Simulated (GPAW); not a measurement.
Runs of GPAW 26.7.0 on CaO. The structure is cubic, space group Fm-3m (No. 225). Conventional cell: a = 4.807 Å, b = 4.807 Å, c = 4.807 Å, α = 90.00°, β = 90.00°, γ = 90.00°. Around Ca (site symmetry m-3m) lie 6 O at 2.40 Å. Around O (site symmetry m-3m) lie 6 Ca at 2.40 Å. The cell is a database's computed one.

```csv
cell,target pressure,gap on the mesh (eV),pressure (GPa)
relaxed to 30 GPa,30 GPa,3.43,30.0
relaxed to 20 GPa,20 GPa,3.48,20.0
relaxed to 10 GPa,10 GPa,3.54,9.9
relaxed to 5 GPa,5 GPa,(a),5.0
relaxed to 2 GPa,2 GPa,3.58,2.1
relaxed,-,3.58,0.0
```

Alike in all rows: task relaxation of cell and atoms; level PBEsol; potentials or basis PAW data sets generated in the run's folder for this functional, pw; no spin polarisation; k mesh 10 × 10 × 10; cutoff (eV) 800; smearing fermi-dirac 0.05 eV.

Fill in the values left out.

(a) 3.56.

Caveats: the real-space grid changes only in steps as the cell moves.

A k mesh can miss the band edges.

Runs at the PBE level aren't shown here.

Run times: 6 timed runs behind this (PBEsol cell relaxation; inputs of 2 atoms) took 63 s to 1.7 min of wall time each (median 83 s), on one thread of Arm Neoverse V1. The hosts were shared with other jobs, which can slow a run.
